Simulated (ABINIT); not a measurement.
Runs of ABINIT 10.8.3 (patched build) on TiAu. It takes space group P-6m2 (No. 187, hexagonal). Conventional cell: a = 2.986 Å, b = 2.986 Å, c = 4.554 Å, α = 90.00°, β = 90.00°, γ = 120.00°. Around Au (site symmetry -6m2) lie 6 Ti at 2.86 Å and 6 Au at 2.99 Å. Ti (site symmetry -6m2) is surrounded by 6 Au at 2.86 Å and 6 Ti at 2.99 Å. Measurements of this composition are mostly on another form, of space group No. 51.

| task | level | potentials or basis | cutoff (eV) | fine-grid cutoff | gap on the mesh (eV) | pressure (GPa) |
| --- | --- | --- | --- | --- | --- | --- |
| single point | PBE | JTH PAW PBE v2.0 | 653 | 1251.72 eV | none | -1.0 |
| single point | r2SCAN | JTH PAW PBE v2.0 | 653 | 1251.72 eV | none | -1.0 |
| single point | PBEsol | JTH PAW PBE v2.0 | 653 | 1251.72 eV | none | (b) |
| single point | BLYP | JTH PAW PBE v2.0 | 653 | 1251.72 eV | none | (a) |
| single point | PBEsol | PseudoDojo NC SR PBEsol v0.4.1 standard | 1143 | - | none | -7.4 |
| single point | PW91 | JTH PAW PBE v2.0 | 653 | 1251.72 eV | none | -1.1 |
| single point | revPBE | JTH PAW PBE v2.0 | 653 | 1251.72 eV | none | 1.5 |

Alike in all rows: no spin polarisation; cell as given; k mesh 10 × 10 × 6; smearing fermi-dirac 0.05 eV.

Task: Fill in the values left out.

Result: (a) 5.7; (b) -7.0.

Caveats: the PAW data sets were made with another functional, which shifts forces and pressure a little (some runs).

A k mesh can miss the band edges, and the runs leave out spin-orbit coupling on Au.

A gap of «none» marks a metal or a gap under the smearing width.

The runs don't all hold the same shells in valence.

Wall times with 2 atoms in the input: PBE single point, 79 s; revPBE single point, 80 s; PW91 single point, 90 s; BLYP single point, 94 s; PBEsol single point (2 runs), 88 s to 2.2 min each; r2SCAN single point, 3.6 min. They ran on one thread of Arm Neoverse V1 or Arm Neoverse V2. Launch command: `abinit run.abi > log 2>&1`. This isn't a like-for-like benchmark. The hosts were shared, so the times are rough.
